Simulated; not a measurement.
# TaRu (P1): convergence with n extra bands

Aim: find how far n extra bands must go before the results for TaRu settle, at PBE. This setting moves, with any that are tied to it; all else stays.

Program: an electronic-structure code. These are calculated values, not measurements. Logs are shortened: lines on timing, memory, paths and dates and some standing lists are left out, and cuts for length are marked.

### Step 1. The cell of the first run

The typed cell holds 2 atoms: a = 3.187 Å, b = 3.187 Å, c = 3.187 Å, α = 90.00°, β = 90.00°, γ = 90.00°.

The cell isn't the ideal one: atoms moved at random, drawn with an rms of 0.1 Å.

### Step 2. With n extra bands 1

File input.yaml:

```yaml
crystal:
  lattice:
    - [3.187, 0.0, 0.0]
    - [0.0, 3.187, 0.0]
    - [0.0, 0.0, 3.187]
  atoms:
    - { symbol: Ta, position: [0.482303, 0.486274, 0.517231] }
    - { symbol: Ru, position: [0.017899, -0.008909, -0.016673] }
kpoints:
  mp_grid: { grid: [5, 5, 5] }
scf:
  occupations: { method: fermi_dirac, width: 0.05 }
  n_extra_bands: 1
hamiltonian:
  xc: pbe
  pseudopotentials: { kind: all_electron, lapw: { basis_error: 0.001 } }
output:
  forces: true
  stress: true
  eigenvalues: true
```

Potentials or basis: all-electron LAPW, scalar-relativistic.

Started as:

```console
$ dft run input.yaml --threads 1 --pin off --max-ram 3072MiB --backend cpu --events-out ev --progress --plain --runs-dir out
```

Standard output:

```text
Warning: RAYON_NUM_THREADS=1 ignored (pool sized by the plan → 1); use --threads N
LAPW: plane waves up to 8.951 Å⁻¹, error target 1.0e-3 eV per atom; small_component_spin mean_spin; Ru in spheres of 1.275 Å, 32 of its electrons in bands, Dirac shells []; Ta in spheres of 1.350 Å, 43 of its electrons in bands, Dirac shells [] (how accurate: hamiltonian.pseudopotentials.lapw.basis_error, Limitations)
scf.n_extra_bands = 1 over 38 filled bands (N_el = 75.0): the run solves 39 bands
Engine: dft, aarch64-unknown-linux-gnu
Pseudopotentials: kind: all_electron
Pseudopotential: Ta, LAPW, valence charge 43, lapw/all_electron/scalar/gaussian/Ta, Koelling and Harmon's equation, gaussian nucleus
Pseudopotential: Ru, LAPW, valence charge 32, lapw/all_electron/scalar/gaussian/Ru, Koelling and Harmon's equation, gaussian nucleus
Functional definition: PBE
  parameter kappa = 0.804
  parameter beta = 0.06672455060314922
  exchange = pbe_x(kappa = kappa, mu = beta*pi^2/3)
  correlation = pbe_c(beta = beta)
Crystal: 2 atoms, lattice volume = 32.370 Å³
Basis set: ecut = 305.2479450835699 eV, 389 PW (Γ), exchange–correlation at level 2
Bands: 39, of which v1, the nominal top of the filled ones, is band 38 counted from 1 (37 counted from 0)
Symmetry: 1 space group operations
Space group: P1 (ITA 1), of the structure as read, at distance tolerance 3.2e-5 Å
k-points: 63 of 125 (time reversal used)
[... 23 lines left out ...]
Free energy (F): -547864.807506 eV
Harris-Foulkes:  -547864.807506 eV  (|F-HF|=7.40e-8)
Internal energy: -547864.780198 eV  (E = F + TS)
E sigma→0 (E₀):  -547864.793852 eV
Entropy (-TS):   -0.027307 eV (-13.654 meV/atom)
Fermi energy:    25.524289 eV
--- Per-component energies (eV) ---
  E_band       = -9088.937917
  E_kinetic    = 602146.352526
  E_xc         = -12264.866386
  E_electrostatic = -1137746.266338  (all electrons and nuclei)
  E_smearing   = -0.027307  (= −TS)
  E_closure    = 0.000000  (closes the sum)
  E_atoms      = -547845.313447  (free atoms, spherical and without spin; not in F)
  Σ components = -547864.807506   (vs F -547864.807506, Δ=0.00e0)
  Basis errors (estimates in eV, not in F): energy 2.8e-4 per atom: plane waves 2.3e-4 (1.7e-4 summed), levels above the bands 1.2e-6, relativity 6.7e-8, radial functions 4.4e-5, core shells 1.6e-7; eigenvalues (radial functions only) 7.4e-7; not estimated: angular momenta, meshes, grids; target (lapw.basis_error) 1.0e-3; muffin-tin radii Ru 1.275 Å, Ta 1.350 Å
--- Forces (eV/Å), atoms counted from 1 ---
  atom   1  Ta     0.51793541     0.09503921    -0.51699835
  atom   2  Ru    -0.51794867    -0.09504062     0.51701229
  max |Σ_I F_I| component: 1.39e-5 eV/Å
--- Stress (GPa, compression-positive) ---
       -2.528152       0.120707      -0.586616
        0.120707      -0.385404      -0.128492
       -0.586616      -0.128492      -2.249736
  P = ⅓ Tr σ = -1.7211 GPa (-17.211 kbar)
--- Band table (eV; the first three rows and the last of 63) ---
  k-point 0: bands = ["-418.4326", "-418.4274", "-418.4147", "-370.5298", "-370.5245", "-370.5224", "-244.5079", "-244.4958", "-244.4735", "-244.4664", "-244.4623", "-192.0874", "-192.0858", "-192.0781", "-192.0757", "-192.0745", "-47.6847", "-43.1367", "-17.6812", "-17.6750", "-17.6472", "-9.5031", "-9.4970", "-9.4935", "5.0327", "5.0369", "5.0377", "5.0417", "5.0433", "5.0437", "5.0486", "16.7042", "19.6302", "19.6947", "23.0309", "23.1785", "23.1798", "26.3037", "26.4593"]
  k-point 1: bands = ["-418.4326", "-418.4274", "-418.4147", "-370.5298", "-370.5245", "-370.5224", "-244.5079", "-244.4958", "-244.4735", "-244.4664", "-244.4623", "-192.0874", "-192.0858", "-192.0781", "-192.0757", "-192.0745", "-47.6817", "-43.1338", "-17.7014", "-17.6702", "-17.6509", "-9.6117", "-9.4991", "-9.4938", "5.0310", "5.0354", "5.0392", "5.0401", "5.0426", "5.0442", "5.0481", "17.5479", "20.0508", "20.2735", "23.0192", "23.1170", "23.3691", "25.4531", "26.6272"]
  k-point 2: bands = ["-418.4326", "-418.4274", "-418.4147", "-370.5298", "-370.5245", "-370.5224", "-244.5079", "-244.4958", "-244.4735", "-244.4664", "-244.4623", "-192.0874", "-192.0858", "-192.0781", "-192.0757", "-192.0745", "-47.6768", "-43.1291", "-17.7480", "-17.6603", "-17.6449", "-9.7880", "-9.4975", "-9.4943", "5.0224", "5.0312", "5.0392", "5.0404", "5.0436", "5.0466", "5.0517", "19.5429", "21.0012", "21.0968", "22.9229", "23.0404", "23.8034", "23.9672", "25.8647"]
  k-point 62: bands = ["-418.4326", "-418.4274", "-418.4147", "-370.5298", "-370.5245", "-370.5224", "-244.5079", "-244.4958", "-244.4735", "-244.4664", "-244.4623", "-192.0874", "-192.0858", "-192.0781", "-192.0757", "-192.0745", "-47.6721", "-43.1208", "-17.7497", "-17.6962", "-17.6806", "-9.7492", "-9.5873", "-9.5692", "5.0259", "5.0365", "5.0388", "5.0396", "5.0441", "5.0455", "5.0480", "20.1095", "21.1148", "21.5154", "22.0096", "22.3042", "22.9422", "25.6138", "26.0444"]
```

Run time: 59 s. Hardware: 1 thread of Arm Neoverse V1, shared host; peak memory 0.39 GiB.

Results:

| Quantity | Value |
| --- | --- |
| Free energy | -547864.8075 eV |
| Pressure | -1.7 GPa |
| Largest force | 0.738 eV/Å |
| Band gap on the k mesh | none (metal or under the smearing width) |

### Step 3. With n extra bands 2

input.yaml: that of step 2 with these lines changed.

```diff
@@ -12,3 +12,3 @@
   occupations: { method: fermi_dirac, width: 0.05 }
-  n_extra_bands: 1
+  n_extra_bands: 2
 hamiltonian:
```

Potentials or basis: all-electron LAPW, scalar-relativistic.

Started as:

```console
$ dft run input.yaml --threads 1 --pin off --max-ram 3072MiB --backend cpu --events-out ev --progress --plain --runs-dir out
```

It took 60 s on 1 thread of Arm Neoverse V1, shared host; peak memory 0.39 GiB.

What came out:

```yaml
Free_energy: -547864.8075 eV
Pressure: -1.7 GPa
Largest_force: 0.738 eV/Å
Band_gap_on_the_k_mesh: none (metal or under the smearing width)
```

### Step 4. With n extra bands 4

input.yaml: that of step 3 with these lines changed.

```diff
@@ -12,3 +12,3 @@
   occupations: { method: fermi_dirac, width: 0.05 }
-  n_extra_bands: 2
+  n_extra_bands: 4
 hamiltonian:
```

Started as:

```console
$ dft run input.yaml --threads 1 --pin off --max-ram 3072MiB --backend cpu --events-out ev --progress --plain --runs-dir out
```

It took 62 s on 1 thread of Arm Neoverse V1, shared host; peak memory 0.4 GiB.

Results:

```
Free energy            : -547864.8075 eV
Pressure               : -1.7 GPa
Largest force          : 0.738 eV/Å
Band gap on the k mesh : none (metal or under the smearing width)
```

### Step 5. With n extra bands 8

input.yaml: that of step 4 with these lines changed.

```diff
@@ -12,3 +12,3 @@
   occupations: { method: fermi_dirac, width: 0.05 }
-  n_extra_bands: 4
+  n_extra_bands: 8
 hamiltonian:
```

Started as:

```console
$ dft run input.yaml --threads 1 --pin off --max-ram 3072MiB --backend cpu --events-out ev --progress --plain --runs-dir out
```

Wall time 68 s (1 thread of Arm Neoverse V1, shared host); peak memory 0.41 GiB.

What came out:

- Free energy: -547864.8075 eV
- Pressure: -1.7 GPa
- Largest force: 0.738 eV/Å
- Band gap on the k mesh: none (metal or under the smearing width)

### Step 6. With n extra bands 16

input.yaml: that of step 5 with these lines changed.

```diff
@@ -12,3 +12,3 @@
   occupations: { method: fermi_dirac, width: 0.05 }
-  n_extra_bands: 8
+  n_extra_bands: 16
 hamiltonian:
```

Potentials or basis: all-electron LAPW, scalar-relativistic.

Started as:

```console
$ dft run input.yaml --threads 1 --pin off --max-ram 3072MiB --backend cpu --events-out ev --progress --plain --runs-dir out
```

It took 91 s on 1 thread of Arm Neoverse V1, shared host; peak memory 0.44 GiB.

Results (log left out):

| Item | Value |
| --- | --- |
| Free energy | -547864.8075 eV |
| Pressure | -1.7 GPa |
| Largest force | 0.738 eV/Å |
| Band gap on the k mesh | none (metal or under the smearing width) |

### Step 7. With n extra bands 32

input.yaml: that of step 6 with these lines changed.

```diff
@@ -12,3 +12,3 @@
   occupations: { method: fermi_dirac, width: 0.05 }
-  n_extra_bands: 16
+  n_extra_bands: 32
 hamiltonian:
```

Started as:

```console
$ dft run input.yaml --threads 1 --pin off --max-ram 3072MiB --backend cpu --events-out ev --progress --plain --runs-dir out
```

Run time: 2.1 min. Hardware: 1 thread of Arm Neoverse V1, shared host; peak memory 0.51 GiB.

Results (log left out):

* Free energy: -547864.8075 eV
* Pressure: -1.7 GPa
* Largest force: 0.738 eV/Å
* Band gap on the k mesh: none (metal or under the smearing width)

### Step 8. Summary

| n extra bands | energy less the tightest run, at zero smearing (meV/atom) | SCF cycles | CPU time (s) | peak memory (GiB) |
| --- | --- | --- | --- | --- |
| 1 | 0.00 | 12 | 59 | 0.39 |
| 2 | 0.01 | 12 | 60 | 0.39 |
| 4 | 0.01 | 12 | 62 | 0.4 |
| 8 | 0.01 | 12 | 68 | 0.41 |
| 16 | 0.01 | 12 | 91 | 0.44 |
| 32 | 0.00 | 12 | 120 | 0.51 |

Against the tightest run, the energy stays within 1 meV/atom from 1 on. The tightest run that finished is the yardstick and may itself not be fully converged.

Caveats: all runs use coarse meshes; the k mesh is thin for a metal, which can move the energy by tens of meV per atom.
